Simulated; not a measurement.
Input and command of a calculation (plane waves; scalar-relativistic PAW potentials unless the input names others):

```yaml
crystal:
  lattice:
    - [-7.1133265656, -1.0e-10, 0.0]
    - [3.5566632828, -6.1603215112, 0.0]
    - [0.0, 0.0, 15.3316113869]
  atoms:
    - { symbol: Te, position: [0.3324989106, 0.1658397382, 0.6292714621] }
    - { symbol: Te, position: [0.3322349992, 0.665359445, 0.6332741358] }
    - { symbol: Te, position: [0.8324558146, 0.1657445532, 0.6291410334] }
    - { symbol: Te, position: [0.8322783855, 0.6653516057, 0.6332729179] }
    - { symbol: Te, position: [0.1660024779, 0.3317913903, 0.1272148563] }
    - { symbol: Te, position: [0.1657400047, 0.8324312975, 0.1264822316] }
    - { symbol: Te, position: [0.6648810303, 0.3317042354, 0.1272038514] }
    - { symbol: Te, position: [0.6654442947, 0.8317715692, 0.140396584] }
    - { symbol: Te, position: [0.1660499064, 0.3317521899, 0.3727848373] }
    - { symbol: Te, position: [0.1657424455, 0.8324607499, 0.373495266] }
    - { symbol: Te, position: [0.664871762, 0.3317104191, 0.3727890367] }
    - { symbol: Te, position: [0.6654289206, 0.8317471366, 0.3596557704] }
    - { symbol: Te, position: [0.3324974459, 0.1658392773, 0.8701537238] }
    - { symbol: Te, position: [0.3322419888, 0.6653618565, 0.8661487057] }
    - { symbol: Te, position: [0.8324520141, 0.1657345629, 0.8702791311] }
    - { symbol: Te, position: [0.8322743115, 0.6653551867, 0.8661507314] }
    - { symbol: Ti, position: [0.332386311, 0.1656869934, 0.2499410963], spin: 3.0 }
    - { symbol: Mo, position: [0.3053855282, 0.6531343657, 0.2500207723] }
    - { symbol: Mo, position: [0.8449444328, 0.1907103887, 0.2500353205] }
    - { symbol: Mo, position: [0.8467372102, 0.6530302614, 0.2500201081] }
    - { symbol: Mo, position: [0.1610264685, 0.3229757197, 0.7497088199] }
    - { symbol: Mo, position: [0.1700962959, 0.8410616447, 0.7497099988] }
    - { symbol: Mo, position: [0.6611102519, 0.322964759, 0.749709552] }
    - { symbol: Mo, position: [0.6702319179, 0.8412861082, 0.7497057779] }
  host:
    lattice:
      - [3.5566632828, 0.0, 0.0]
      - [-1.7783316414, 3.0801607556, 0.0]
      - [0.0, 0.0, 15.3316113869]
    atoms:
      - { symbol: Te, position: [0.3333333333, 0.6666666667, 0.6320701774] }
      - { symbol: Te, position: [0.6666666667, 0.3333333333, 0.1320701774] }
      - { symbol: Te, position: [0.6666666667, 0.3333333333, 0.3679298226] }
      - { symbol: Te, position: [0.3333333333, 0.6666666667, 0.8679298226] }
      - { symbol: Mo, position: [0.3333333333, 0.6666666667, 0.25] }
      - { symbol: Mo, position: [0.6666666667, 0.3333333333, 0.75] }
total_charge: 1
basis:
  ecutwfc: 420
  xc_grid: 2
  ecutrho_ratio: 1
kpoints:
  mp_grid: { grid: [2, 2, 2], shift: [0.0, 0.0, 0.0] }
hamiltonian:
  xc: pbe
scf:
  occupations: { method: gaussian, width: 0.01 }
  max_iter: 100
output:
  forces: true
  eigenvalues: true
magnetization:
  spin_polarized: true
```

```bash
dft run input.yaml --threads 4 --pin off --max-ram 10240MiB --backend cpu --events-out ev --progress --plain --runs-dir out
```

Abridged log:
```
Warning: where an SCF of this run starts from atoms to list the orders of its open shells, Ti (site 16, from 0) starts with 2.00 μB on its 3d shell, in the place of the 3.00 μB that the deck gives it: its open shells can hold no more by Hund's first rule. To start from spheres of the given moment, type scf.initial_density.shell_occupations: []
Basis set: ecut = 420 eV, 13065 PW (Γ), exchange–correlation on 72×72×160 points (8 copies of the dense FFT grid, shifted against one another)
Bands: 221, of which v1, the nominal top of the filled ones, is band 183 counted from 1 (182 counted from 0)
Symmetry: 1 space group operations
k-points: 8
SCF iter   1: F=—  HF=-148901.727963 eV  |F-HF|=—  |Δ(HF+E_count)|=         —  Δρ=3.72e-2 (↑2.50e-2 ↓3.72e-2) dr2=9.42e1  dr2_m=1.33e0  M=0.000 μB ∫|m|=0.702 μB  β_m=0.30  ethr=3.10e-3  ⟨swp⟩=6.2  Hψ=13939  notcnv=0  defer=25
Mixer restart at iter 1: flushing history
spin=Collinear: Resta preconditioning applied to the charge; magnetization (m = ρ↑ − ρ↓) channel mixes plain (no charge-response kernel on spin).
SCF iter   2: F=—  HF=-148896.183633 eV  |F-HF|=—  |Δ(HF+E_count)|=    5.54e0  Δρ=1.98e-2 (↑1.57e-2 ↓1.98e-2) dr2=2.02e1  dr2_m=6.14e-1  M=0.500 μB ∫|m|=0.751 μB  β_m=0.33  ethr=3.10e-3  ⟨swp⟩=2.9  Hψ=5526  notcnv=0  defer=529
SCF iter   3: F=—  HF=-148894.340185 eV  |F-HF|=—  |Δ(HF+E_count)|=    1.84e0  Δρ=1.30e-2 (↑1.22e-2 ↓1.30e-2) dr2=9.03e0  dr2_m=4.36e-1  M=0.043 μB ∫|m|=0.454 μB  β_m=0.43  ethr=3.10e-3  ⟨swp⟩=2.9  Hψ=4220  notcnv=0  defer=511
SCF iter   4: F=—  HF=-148893.101343 eV  |F-HF|=—  |Δ(HF+E_count)|=    1.24e0  Δρ=6.19e-3 (↑5.95e-3 ↓6.19e-3) dr2=3.01e0  dr2_m=4.50e-2  M=0.500 μB ∫|m|=0.594 μB  β_m=0.44  ethr=2.47e-3  ⟨swp⟩=2.3  Hψ=4392  notcnv=0  defer=511
SCF iter   5: F=—  HF=-148892.886569 eV  |F-HF|=—  |Δ(HF+E_count)|=   2.15e-1  Δρ=3.26e-3 (↑3.26e-3 ↓2.64e-3) dr2=3.73e-1  dr2_m=1.55e-2  M=0.004 μB ∫|m|=0.169 μB  β_m=0.49  ethr=8.24e-4  ⟨swp⟩=2.1  Hψ=4162  notcnv=0  defer=528
SCF iter   6: F=—  HF=-148892.888154 eV  |F-HF|=—  |Δ(HF+E_count)|=   1.59e-3  Δρ=2.01e-3 (↑2.01e-3 ↓1.93e-3) dr2=3.07e-1  dr2_m=1.06e-3  M=0.064 μB ∫|m|=0.191 μB  β_m=0.44  ethr=1.02e-4  ⟨swp⟩=2.6  Hψ=4589  notcnv=0  defer=528
SCF iter   7: F=—  HF=-148892.870246 eV  |F-HF|=—  |Δ(HF+E_count)|=   1.79e-2  Δρ=8.52e-4 (↑8.38e-4 ↓8.52e-4) dr2=3.14e-2  dr2_m=5.37e-4  M=0.000 μB ∫|m|=0.084 μB  β_m=0.54  ethr=8.42e-5  ⟨swp⟩=2.3  Hψ=3881  notcnv=0  defer=528
SCF iter   8: F=—  HF=-148892.868022 eV  |F-HF|=—  |Δ(HF+E_count)|=   2.22e-3  Δρ=4.64e-4 (↑3.63e-4 ↓4.64e-4) dr2=1.30e-2  dr2_m=8.82e-5  M=0.000 μB ∫|m|=0.047 μB  β_m=0.57  ethr=8.59e-6  ⟨swp⟩=2.1  Hψ=4244  notcnv=0  defer=528
   ...
SCF iter  18: F=—  HF=-148892.870989 eV  |F-HF|=—  |Δ(HF+E_count)|=   2.31e-8  Δρ=7.09e-6 (↑5.95e-6 ↓7.09e-6) dr2=3.89e-6  dr2_m=5.26e-8  M= 0.000 μB ∫|m|=0.003 μB  β_m=0.61  ethr=7.64e-10  ⟨swp⟩=2.0  Hψ=4870  notcnv=0  defer=528
SCF iter  19: F=—  HF=-148892.870989 eV  |F-HF|=—  |Δ(HF+E_count)|=   1.24e-7  Δρ=3.10e-6 (↑3.10e-6 ↓2.33e-6) dr2=2.36e-7  dr2_m=2.76e-8  M= 0.000 μB ∫|m|=0.002 μB  β_m=0.71  ethr=7.64e-10  ⟨swp⟩=2.0  Hψ=3738  notcnv=0  defer=528
SCF iter  20: F=—  HF=-148892.870989 eV  |F-HF|=—  |Δ(HF+E_count)|=   1.10e-7  Δρ=2.78e-6 (↑2.78e-6 ↓1.91e-6) dr2=3.99e-7  dr2_m=9.46e-9  M= 0.000 μB ∫|m|=0.001 μB  β_m=0.71  ethr=6.47e-11  ⟨swp⟩=2.0  Hψ=6400  notcnv=0  defer=528
SCF iter  21: F=—  HF=-148892.870989 eV  |F-HF|=—  |Δ(HF+E_count)|=   7.92e-9  Δρ=1.76e-6 (↑1.24e-6 ↓1.76e-6) dr2=8.51e-8  dr2_m=5.94e-9  M= 0.000 μB ∫|m|=0.001 μB  β_m=0.71  ethr=6.47e-11  ⟨swp⟩=2.0  Hψ=4778  notcnv=0  defer=528
SCF iter  22: F=—  HF=-148892.870989 eV  |F-HF|=—  |Δ(HF+E_count)|=   2.31e-8  Δρ=1.42e-6 (↑1.32e-6 ↓1.42e-6) dr2=9.87e-8  dr2_m=3.25e-9  M= 0.000 μB ∫|m|=0.001 μB  β_m=0.57  ethr=2.33e-11  ⟨swp⟩=2.0  Hψ=4544  notcnv=0  defer=528
SCF iter  23: F=—  HF=-148892.870989 eV  |F-HF|=—  |Δ(HF+E_count)|=   8.12e-9  Δρ=9.98e-7 (↑9.98e-7 ↓6.56e-7) dr2=3.35e-8  dr2_m=1.63e-9  M=0.000 μB ∫|m|=0.001 μB  β_m=0.51  ethr=2.33e-11  ⟨swp⟩=11.1  Hψ=18392  notcnv=0
SCF iter  24: F=—  HF=-148892.870989 eV  |F-HF|=—  |Δ(HF+E_count)|=   1.86e-9  Δρ=6.59e-7 (↑6.59e-7 ↓5.65e-7) dr2=1.54e-8  dr2_m=8.48e-10  M=0.000 μB ∫|m|=0.000 μB  β_m=0.67  ethr=9.18e-12  ⟨swp⟩=2.8  Hψ=6641  notcnv=0
SCF iter  25: F=-148892.870989 eV  HF=-148892.870989 eV  |F-HF|=1.78e-9  |Δ(HF+E_count)|=   1.37e-9  Δρ=3.17e-7 (↑2.81e-7 ↓3.17e-7) dr2=2.68e-9  dr2_m=3.43e-10  M=0.000 μB ∫|m|=0.000 μB  ethr=4.21e-12  ⟨swp⟩=2.1  Hψ=6522  notcnv=0
SCF 1 converged in 25 iterations: F = -148892.870989 eV  dr2 = 2.68e-9
WARN: the starting moments were not kept: the SCF closed with an absolute magnetisation of 2.4e-4 μB, where they sum to 3 μB in size (1 site). That is at most 0.1 of that sum. Measured as dr2_m measures the in/out step, that magnetisation stands 2.0e-9 eV from none, at or under the dr2_threshold of 1.0e-7 eV: it is no larger than a step whose dr2_m would equal this threshold. The system may hold no moment; this SCF shows only that its start led to no more than that. To try another start: raise the starting moments (crystal.atoms[].spin, magnetization.per_species, magnetization.initial_magnetiz ...
SCF converged after 25 iterations
Magnetization: 0.0000 μB (182.5000 up, 182.5000 down)
Absolute magnetization: 0.0002 μB (∫|ρ↑−ρ↓|, with the PAW one-centre terms)
Spin contamination: 0.0000 ħ² per cell (⟨S²⟩ above its minimum at these occupations)
Per-site moments (μB) at R_I (Å): [(-7.85687033e-7, 1.12307432), (1.50141813e-6, 1.13122172), (0.0, 1.12301933), (1.50194886e-6, 1.13118339), (-1.49283960e-6, 1.12792437), (-4.72323281e-7, 1.12724157), (-1.46801765e-6, 1.12798374), (-6.50229671e-7, 1.14574537), (-1.50125451e-6, 1.12771198), (-4.52817306e-7, 1.12701265), (-1.48103802e-6, 1.12767379), (-6.52001730e-7, 1.14572481), (-7.50283357e-7, 1.12309572), (1.51319141e-6, 1.13124201), (-1.88696748e-8, 1.12303766), (1.51278806e-6, 1.13120599), (1.27898250e-6, 1.14728774), (2.32486431e-5, 1.12701265), (1.32029582e-5, 1.12767379), (2.29584767e- ...
Free energy (F): -148892.870989 eV
Harris-Foulkes:  -148892.870989 eV  (|F-HF|=1.78e-9)
Internal energy: -148892.870871 eV  (E = F + TS)
E sigma→0 (E₀):  -148892.870930 eV
Entropy (-TS):   -0.000118 eV (-0.005 meV/atom)
Fermi energy:    10.171360 eV
--- Forces (eV/Å), atoms counted from 1 ---
  atom   1  Te    -0.00005013    -0.00469427     0.04255131
  atom   2  Te    -0.02794989    -0.00716419     0.06438435
  atom   3  Te     0.00004678     0.02591586     0.05948219
  atom   4  Te     0.02801425    -0.00688115     0.06404765
  atom   5  Te     0.00064363    -0.01121051     0.03924735
  atom   6  Te     0.00008934    -0.00112920     0.04849843
  atom   7  Te    -0.00019512    -0.01230185     0.03990847
  atom   8  Te     0.00072598     0.01090912     0.03645174
  atom   9  Te    -0.00086888    -0.01123100    -0.04197100
  atom  10  Te    -0.00049924    -0.00305022    -0.04959746
  atom  11  Te     0.00293146    -0.01104582    -0.04194967
  atom  12  Te     0.00062425     0.01063709    -0.03967053
  atom  13  Te    -0.00011045    -0.00449560    -0.04254457
  atom  14  Te    -0.02751764    -0.00694926    -0.06312440
  atom  15  Te     0.00004043     0.02558719    -0.05821883
  atom  16  Te     0.02755009    -0.00667983    -0.06284491
  atom  17  Ti    -0.00122029     0.05424064     0.01106098
  atom  18  Mo    -0.07983434    -0.08508518     0.00532089
  atom  19  Mo     0.00234742     0.06719785     0.00313814
  atom  20  Mo     0.07482158    -0.09035868     0.00478945
  atom  21  Mo     0.06871348    -0.12705281    -0.00464072
  atom  22  Mo    -0.00132109     0.17339087    -0.00531663
  atom  23  Mo    -0.06838716    -0.12710363    -0.00474231
  atom  24  Mo     0.00103637     0.14902395    -0.00423162
```

Problem. Find the fault.

Solution. The fault is a density cutoff too low for products of the waves, which reach up to 4 times the waves' cutoff (basis.ecutrho_ratio: not typed → 1, the first being the value of the sound run). Setting it back cures it. The log, from which this was withheld above, says: «Warning: basis.ecutrho_ratio = 1 (ecutrho = 420 eV) is below the records' recommended 1680 eV» «settings of this run that can trade accuracy for cost: basis.ecutrho_ratio < 4. Do not mix this run's numbers with those of runs without the same settings; the input reference describes each key» The run converged all the same, with an energy at zero smearing 180 meV/atom below the reference's, largest force 0.173 eV/Å, no gap on the mesh, so convergence alone doesn't show that an input is right. A reference run on usual settings, whose relaxation ended at this geometry, converged, and the end of its own relaxation has largest force 0.017 eV/Å, no gap on the mesh.

Time: 32 s on 4 threads of AMD EPYC 9R45 96-Core Processor (Zen 5), on a shared host, peak memory 3.6 GiB.